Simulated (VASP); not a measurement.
GaP, 4 atoms in the cell. The structure is hexagonal, space group P6_3mc (No. 186). The conventional cell has a = 3.842 Å, b = 3.842 Å, c = 6.333 Å, α = 90.00°, β = 90.00°, γ = 120.00°. Around Ga (site symmetry 3m) lie 4 P at 2.36 to 2.37 Å. P (site symmetry 3m) is surrounded by 4 Ga at 2.36 to 2.37 Å. Measurements of this composition are mostly on another form, of space group No. 216.

| Item | Value |
| --- | --- |
| Program | VASP 6.6.1 |
| Task | single point |
| Functional | PBE |
| Potentials or basis | VASP PAW PBE potentials, release 64 (Ga_d, P) |
| Cutoff | 520 eV |
| k mesh | 8 × 8 × 4 |
| Occupations | gaussian, width 0.018 eV |
| Spin | no spin polarisation |
| Further INCAR settings | ALGO = Fast; EDIFF = 1e-06 |

Potentials or basis: VASP PAW PBE potentials, release 64 (Ga_d, P).

Run with:

```console
$ cat potpaw_PBE.64/Ga_d/POTCAR potpaw_PBE.64/P/POTCAR > POTCAR
$ mpirun -np 1 vasp_std > vasp.out
```

Hardware: 1 thread of Intel(R) Xeon(R) Platinum 8559C (Emerald Rapids), with other jobs on the host.

Estimate the wall time of this run.

Wall time 62 s on 1 thread of Intel(R) Xeon(R) Platinum 8559C (Emerald Rapids) (shared host), peak memory 0.21 GiB. Counts: scf iterations 15, k points 30.
